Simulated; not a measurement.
**MnSe: the effect of functional**

Crystal: MnSe.

```
CELL_PARAMETERS angstrom
0.00000 2.77027 2.77027
2.77027 0.00000 2.77027
2.77027 2.77027 0.00000
ATOMIC_POSITIONS crystal
Se 0.50000 0.50000 0.50000
Mn 0.00000 0.00000 0.00000
```

The cell is a database's computed one.

The cell isn't the ideal one: volume scaled by 1.04.

Alike in all runs:

| Quantity | Value |
| --- | --- |
| Program | unnamed code |
| Task | single point |
| Potentials or basis | all-electron LAPW, scalar-relativistic |
| Cutoff | 224 eV (chosen from the basis error) |
| Basis error allowed | 0.001 eV/atom |
| k mesh | 8 × 8 × 8 |
| Occupations | fermi-dirac, width 0.05 eV |
| Spin | collinear spin, ferromagnetic start |
| Starting moments | [0.0, 4.0] μB |

| functional | gap on the mesh (eV) | pressure (GPa) | moment (μB) |
| --- | --- | --- | --- |
| LDA | ? | ? | ? |
| PBEsol | none | -7.6 | 4.77 |
| r2SCAN | 0.27 | -2.6 | 5.00 |

What does the run with functional LDA give?

gap on the mesh none; pressure -10.7 GPa; moment 4.69 μB.

Caveats: a cell with one magnetic atom can't hold antiferromagnetic order, which such compounds often take; semilocal functionals often make such compounds metallic where correlation or magnetic order opens a gap, which also shifts bond lengths (some runs).

A k mesh can miss the band edges.

A gap of «none» marks a metal or a gap under the smearing width.

Wall times with 2 atoms in the input: LDA single point, 11 s; PBEsol single point, 14 s; r2SCAN single point, 22 s. They ran on 2 threads of Intel Xeon Platinum 8259CL (Skylake/Cascade Lake). Launch command: `dft run input.yaml --threads 2 --pin off --max-ram 6144MiB --backend cpu --events-out ev --progress --plain --runs-dir out`. This isn't a like-for-like benchmark. The hosts were shared, and the program was a development build.
